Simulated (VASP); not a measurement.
Cs2InAgCl6:

```
Cs In Ag Cl
1.0
     0.00000    5.23450    5.23450
     5.23450    0.00000    5.23450
     5.23450    5.23450    0.00000
Cs In Ag Cl
2 1 1 6
Direct
  0.75000 0.75000 0.75000
  0.25000 0.25000 0.25000
  0.00000 0.00000 0.00000
  0.50000 0.50000 0.50000
  0.76021 0.76021 0.23979
  0.23979 0.23979 0.76021
  0.76021 0.23979 0.76021
  0.23979 0.76021 0.76021
  0.23979 0.76021 0.23979
  0.76021 0.23979 0.23979
```

```yaml
Program: VASP 6.6.1
Task: relaxation of cell and atoms
Functional: LDA
Potentials_or_basis: VASP PAW LDA potentials, release 64 (Cs_sv, In_d, Ag, Cl)
Cutoff: 600 eV
k_mesh: 4 × 4 × 4
Occupations: fermi-dirac, width 0.05 eV
Spin: no spin polarisation
```

At the start: pressure -2.1 GPa; volume 28.69 Å³/atom.

Question: Where does the relaxation end?

Answer: Over 6 steps the energy falls by 22.2 meV/atom and the volume is 26.55 Å³/atom (-7.4 %); space group Fm-3m (No. 225, to 0.05 Å).

Step by step:
| step | energy change (eV) | largest force (eV/Å) | pressure (GPa) | volume (Å³) |
| --- | --- | --- | --- | --- |
| 1 | 0.0000 | 0.3141 | -2.13 | 286.85 |
| 2 | -0.1585 | 0.4157 | -0.37 | 271.34 |
| 3 | -0.1720 | 0.4474 | 0.44 | 265.75 |
| 4 | -0.2173 | 0.1346 | 0.25 | 264.47 |
| 5 | -0.2215 | 0.0082 | 0.20 | 263.95 |
| 6 | -0.2222 | 0.0005 | -0.05 | 265.51 |

Final structure:
```
CELL_PARAMETERS angstrom
0.00000 5.10133 5.10133
5.10133 0.00000 5.10133
5.10133 5.10133 0.00000
ATOMIC_POSITIONS crystal
Cs 0.75000 0.75000 0.75000
Cs 0.25000 0.25000 0.25000
In 0.00000 0.00000 0.00000
Ag 0.50000 0.50000 0.50000
Cl 0.75448 0.75448 0.24552
Cl 0.24552 0.24552 0.75448
Cl 0.75448 0.24552 0.75448
Cl 0.24552 0.75448 0.75448
Cl 0.24552 0.75448 0.24552
Cl 0.75448 0.24552 0.24552
```

Timing: the LDA cell relaxation behind this (10 atoms in its input) took 8.4 min (wall time) on one MPI rank of Intel Xeon Platinum 8559C (Emerald Rapids). Launch command: `mpirun -np 1 vasp_std > vasp.out`. The host was shared, so the time is rough.
